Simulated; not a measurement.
# Li2Se: the effect of functional

The system is Li2Se.

```
Se Li
1.0
     0.00000    3.00250    3.00250
     3.00250    0.00000    3.00250
     3.00250    3.00250    0.00000
Se Li
1 2
Direct
  0.00000 0.00000 0.00000
  0.75000 0.75000 0.75000
  0.25000 0.25000 0.25000
```

Alike in all runs:

| Item | Value |
| --- | --- |
| Program | unnamed code |
| Task | band structure |
| Potentials or basis | all-electron LAPW, scalar-relativistic |
| Basis error allowed | 0.002 eV/atom |
| k mesh | 8 × 8 × 8 |
| Occupations | fermi-dirac, width 0.05 eV |
| Spin | no spin polarisation |

```csv
functional,cutoff,gap on the mesh (eV),pressure (GPa)
PBE,150 eV (chosen from the basis error),?,?
LDA,151 eV (chosen from the basis error),2.81,-2.6
PBEsol,151 eV (chosen from the basis error),2.84,-1.0
r2SCAN,150 eV (chosen from the basis error),3.49,-0.3
```

Problem. What does the run with functional PBE give?

Solution. gap on the mesh 2.98 eV; pressure 0.0 GPa.

Time and hardware: 4 timed runs behind this (inputs of 3 atoms) needed 2.8 to 3.8 s of wall time each, on 2 threads of Intel Xeon Platinum 8375C (Ice Lake). The hosts were shared, so the times are rough. The program was a development build.
